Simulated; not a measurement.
Crystal: ZnCdS2.

```xyz
4
Lattice="3.9544 0.0000 0.0000 0.0000 3.9544 0.0000 0.0000 0.0000 5.7191" Properties=species:S:1:pos:R:3 pbc="T T T"
Cd    1.9772    1.9772    0.0000
Zn    0.0000    0.0000    2.8596
S     0.0000    1.9772    4.1382
S     1.9772    0.0000    1.5809
```

The cell comes from a database or a generator and needn't be the stable form of this composition.

```yaml
Program: an electronic-structure code
Task: single point
Functional: PBE
Potentials_or_basis: built-in PAW
Cutoff: "420 eV (not typed: the program's choice for these potentials)"
k_mesh: 7 × 7 × 5
Occupations: fermi-dirac, width 0.05 eV
Spin: no spin polarisation
```

On this cell: pressure 1.6 GPa; largest force 0.066 eV/Å; band gap on the k mesh 1.43 eV, direct.

The same run follows on a disturbed copy (atoms moved at random, drawn with an rms of 0.05 Å):

```
CELL_PARAMETERS angstrom
3.95435 0.00000 0.00000
0.00000 3.95435 0.00000
0.00000 0.00000 5.71912
ATOMIC_POSITIONS crystal
Cd 0.49949 0.50205 0.00072
Zn 0.00666 0.99688 0.49635
S 0.00000 0.50050 0.72031
S 0.49399 0.01499 0.27710
```

Problem. What does the disturbed cell give?

Solution. The energy moves by +5.3 meV/atom; pressure 1.7 GPa; largest force 0.500 eV/Å; band gap on the k mesh 1.42 eV, direct.

Forces on the atoms (eV/Å):
```
Cd   0.005  0.248 -0.141
Zn  -0.282  0.072  0.142
S   -0.044  0.017  0.184
S    0.321 -0.336 -0.185
```

Stress tensor (GPa, compression positive):
```
 1.75  0.04 -0.53
 0.04  1.74 -0.65
-0.53 -0.65  1.58
```

Caveats: odd divisions of the mesh miss points on the zone boundary, where band edges often lie, so the gap on the mesh can be too wide.

Time and hardware: of two timed runs behind this (PBE single point; inputs of 4 atoms), the shorter took 5.3 s of wall time and the longer 19 s, on 2 threads of Intel Xeon at 2.7 GHz. Launch command: `dft run input.yaml --threads 2 --pin off --max-ram 5120MiB --backend cpu --events-out ev --progress --plain --runs-dir out`. The hosts were shared, so the times are rough. The program was a development build.
